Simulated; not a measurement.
**Structure relaxation of Ag₃SI**

All numbers below come from DFT PBE, scalar-relativistic, plane waves, PAW.

The start is a database structure of Ag₃SI, space group R3 (No. 146).

Input of the last, converged step (default PAW datasets):

```yaml
crystal:
  lattice:
    - [3.4834930358, 2.0111956419, 2.8648516365]
    - [-3.4834930358, 2.0111956419, 2.8648516365]
    - [0.0, -4.0223912839, 2.8648516365]
  atoms:
    - { symbol: Ag, position: [0.5335503451, 0.8801222545, 0.0223808086] }
    - { symbol: Ag, position: [0.0223808086, 0.5335503451, 0.8801222545] }
    - { symbol: Ag, position: [0.8801222545, 0.0223808086, 0.5335503451] }
    - { symbol: S, position: [0.0367397759, 0.0367397759, 0.0367397759] }
    - { symbol: I, position: [0.4961068159, 0.4961068159, 0.4961068159] }
basis:
  ecutwfc: 420
kpoints:
  mp_grid: { grid: [6, 6, 6] }
hamiltonian:
  xc: pbe
scf:
  occupations: { method: gaussian, width: 0.02 }
output:
  forces: true
  stress: true
  eigenvalues: true
relax:
  adjacent_minimum: "off"
  f_tol: 0.01
  max_steps: 80
  cell: { stress_tol: 0.05 }
```

Launched as:

```bash
dft run input.yaml --threads 1 --pin off --max-ram 2560MiB --backend cpu --events-out ev --progress --plain --runs-dir out
```

It took 52 s on 1 thread of Arm Neoverse V1 (shared host), peak memory 0.46 GiB.

The program printed at the end:

```
SCF converged after 5 iterations
Free energy (F): -31187.082466 eV
Harris-Foulkes:  -31187.082466 eV  (|F-HF|=3.64e-12)
Internal energy: -31187.082466 eV  (E = F + TS)
E sigma→0 (E₀):  -31187.082466 eV
Fermi energy:    9.789200 eV
--- Per-component energies (eV) ---
  E_band       = -1372.942335
  E_kinetic    = 1877.345381
  E_local      = -10899.439547  (includes V_loc(G=0)·N_el)
  E_nonlocal   = 183.418484
  E_hartree    = 5022.358002
  E_xc         = -776.069198
  E_vxc        = -915.642107  (∫ρ·V_xc dr)
  E_paw        = -17127.486781  (= ΣΔE_a)
  E_vpaw       = -1663.341423  (= ΣTr[D̂ρ^β])
  E_aug_tail   = 0.000944  (compensation charges beyond the density's cutoff)
  E_ewald      = -9467.209750
  E_smearing   =  0.000000  (= −TS)
  E_closure    =  0.000000  (closes the sum)
  Σ components = -31187.082466   (vs F -31187.082466, Δ=0.00e0)
--- Forces (eV/Å), atoms counted from 1 ---
  atom   1  Ag    -0.00466142     0.00030827     0.00084853
  atom   2  Ag     0.00206374    -0.00419104     0.00084853
  atom   3  Ag     0.00259768     0.00388277     0.00084853
  atom   4  S      0.00000000     0.00000000    -0.00121555
  atom   5  I      0.00000000     0.00000000    -0.00133059
  max |Σ_I F_I| component: 5.49e-7 eV/Å
--- Stress (GPa, compression-positive) ---
       -0.001357       0.000000       0.000000
        0.000000      -0.001357       0.000000
        0.000000       0.000000      -0.017186
  P = ⅓ Tr σ = -0.0066 GPa (-0.066 kbar)
--- Relaxed structure (1 steps of the walk, 1 accepted, 1 SCFs on fresh bases) ---
  F+E_penalty+E_count = -31187.08246570 eV   max|allowed force component| = 4.661e-3 eV/Å   (the final SCF, on the basis selected at the relaxed cell)
  cell:  # Å, volume = 120.4267 Å³
    - [3.483493, 2.011196, 2.864852]
    - [-3.483493, 2.011196, 2.864852]
    - [0.0, -4.022391, 2.864852]
  atoms:
    - { symbol: Ag, position: [0.533550, 0.880122, 0.022381] }
    - { symbol: Ag, position: [0.022381, 0.533550, 0.880122] }
    - { symbol: Ag, position: [0.880122, 0.022381, 0.533550] }
    - { symbol: S, position: [0.036740, 0.036740, 0.036740] }
    - { symbol: I, position: [0.496107, 0.496107, 0.496107] }
```

Total energies depend on the potentials used, so only differences within one code and one set of settings carry meaning.

The result has space group R3 (No. 146). Ag has 2 S at 2.57–2.61 Å, 1 I at 3.01 Å, 4 Ag at 3.03–3.14 Å and 1 I at 3.23 Å (next I at 3.85 Å); S is coordinated by 6 Ag at 2.57–2.61 Å; I is coordinated by 3 Ag at 3.01 Å and 3 Ag at 3.23 Å (next Ag at 3.85 Å).

Against the elements it lies at -0.092 eV/atom. Formation energies are uncorrected and refer to the elements' standard structures at the same level.

Spin–orbit coupling is left out.

Symmetry constrained the relaxation, so the result can be a saddle point.